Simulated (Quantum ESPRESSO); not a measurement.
## InTe in Quantum ESPRESSO: the effect of functional

The system is InTe.

```
CELL_PARAMETERS angstrom
0.00000 3.08000 3.08000
3.08000 0.00000 3.08000
3.08000 3.08000 0.00000
ATOMIC_POSITIONS crystal
Te 0.50000 0.50000 0.50000
In 0.00000 0.00000 0.00000
```

Alike in all runs:

```yaml
Program: Quantum ESPRESSO 7.5
Task: band structure
Potentials_or_basis: SG15 PBE 1.2
Cutoff: 952 eV
Density_cutoff: 3810 eV
k_mesh: 8 × 8 × 8
Occupations: fermi-dirac, width 0.05 eV
Spin: no spin polarisation
```

```csv
functional,pressure (GPa)
LDA,-1.5
PBEsol,0.2
RPBE,?
AM05,0.5
WC,0.3
```

What does the run with functional RPBE give?

Pressure 4.9 GPa.

Caveats: the potentials were made for another functional, which shifts forces and pressure.

Runs at the PBE level aren't shown here.

Cost: 5 timed runs behind this (inputs of 2 atoms) took 82 to 84 s of wall time each (median 83 s), on one thread of AMD EPYC 7B13 (Zen 3). The hosts were shared, so the times are rough.
